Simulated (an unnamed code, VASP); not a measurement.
## Two plane-wave programs on Al3Cu2

```
Cu Al
1.0
     4.06449    0.00000    0.00000
    -2.03224    3.51995    0.00000
     0.00000    0.00000    4.95927
Cu Al
2 3
Direct
  0.66667 0.33333 0.16049
  0.33333 0.66667 0.83951
  0.66667 0.33333 0.65007
  0.33333 0.66667 0.34993
  0.00000 0.00000 0.00000
```

Change from the starting cell: volume scaled by 0.98.

Alike in both runs: task single point; functional PBE; k mesh 8 × 8 × 6; occupations fermi-dirac, width 0.05 eV; no spin polarisation.

|  | VASP | unnamed code |
| --- | --- | --- |
| version | VASP 6.6.1 | unnamed code |
| potentials or method | VASP PAW PBE potentials, release 64 (Cu, Al) | unnamed-code PAW |
| plane-wave cutoff (eV) | 520 | 420 |
| valence electrons in the cell | 31 | 47 |

VASP gave:

- gap on the k mesh at the Fermi level (eV): none
- pressure (GPa): 6.6
- largest component of the traceless stress (GPa): 0.05
- rms of the force components (eV/Å): 0.043

Q: Which values does the unnamed code return?

A: gap on the k mesh at the Fermi level (eV): none; pressure (GPa): 6.4; largest component of the traceless stress (GPa): 0.06; rms of the force components (eV/Å): 0.041.

Atom by atom the forces differ by 0.002 eV/Å (rms over components). A gap of «none» marks a metal or a gap that the smearing closes. The functional is the same, so the differences come from potentials, cutoffs and numerics. The two sets of potentials don't hold the same shells in valence.

Time and hardware:

- unnamed code: 2.9 s of wall time on 2 threads of an Intel Xeon 6975P-C (Granite Rapids), started by `dft run input.yaml --threads 2 --pin off --max-ram 5120MiB --backend cpu --events-out ev --progress --plain --runs-dir out`.

Each run was timed once on a shared host, so it is rough. A time includes anything else that the run computed. The unnamed code was a development build. These times show the scale of the cost.
